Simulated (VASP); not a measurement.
Write the native input for VASP 6.6.1 that does the following.

* Task: relaxation of cell and atoms
* Functional: PBEsol
* Potentials or basis: VASP PAW PBE potentials, release 64 (In_d, Au)
* Cutoff: 300 eV
* k mesh: 12 × 12 × 12
* Occupations: gaussian, width 0.1 eV
* Spin: no spin polarisation
* Further INCAR settings: ALGO = Fast; EDIFF = 1e-07; IBRION = 2; EDIFFG = -0.005; NSW = 90; ISIF = 3

The structure of In2Au lies in POSCAR:

```
In2Au
1.0
    0.0000000000      3.2879913800      3.2879913800
    3.2879913800      0.0000000000      3.2879913800
    3.2879913800      3.2879913800      0.0000000000
In Au
2 1
Direct
    0.7500000000      0.7500000000      0.7500000000
    0.2500000000      0.2500000000      0.2500000000
    0.0000000000      0.0000000000      0.0000000000
```

The cell is a database's computed one.

These files were run (other wordings do the same):

INCAR

```
SYSTEM = In2Au
PREC     = Accurate       ! precision mode
ENCUT    = 300            ! plane-wave cutoff, eV
EDIFF    = 1E-7           ! SCF threshold, eV
ISMEAR   = 0              ! smearing method
SIGMA    = 0.1            ! smearing width, eV
LREAL    = .FALSE.        ! projectors in reciprocal space
LASPH    = .TRUE.         ! aspherical terms in the spheres
NELM     = 100            ! most SCF steps
ALGO     = Fast           ! electronic algorithm
ISIF     = 3              ! what is computed and relaxed
LWAVE    = .FALSE.        ! write WAVECAR
LCHARG   = .FALSE.        ! write CHGCAR
GGA      = PS             ! functional
IBRION   = 2              ! ionic algorithm
NSW      = 90             ! ionic steps
EDIFFG   = -0.005         ! ionic threshold
```

KPOINTS

```
regular mesh
0
G
  12 12 12
  0 0 0
```

Potentials or basis: VASP PAW PBE potentials, release 64 (In_d, Au).

The run is started by

```console
$ cat potpaw_PBE.64/In_d/POTCAR potpaw_PBE.64/Au/POTCAR > POTCAR
$ mpirun -np 1 vasp_std > vasp.out
```

It gave:

The relaxed volume is 23.08 Å³/atom, the relaxed cell is a = 4.609 Å, b = 4.609 Å, c = 4.609 Å, α = 60.00°, β = 60.00°, γ = 60.00° and the space group after relaxing (to 0.05 Å) is Fm-3m (No. 225). The energy gained by relaxing is 3.2 meV/atom. The ionic steps are 3, the pressure after relaxing is 0.0 GPa and the band gap on the k mesh is none (metal or under the smearing width).

Caveat: the PAW data sets were made with another functional, which shifts forces and pressure a little.

Wall time 3.4 min on 1 thread of AMD EPYC 7R43 64-Core Processor (Zen 3), with other jobs on the host, peak memory 0.15 GiB.
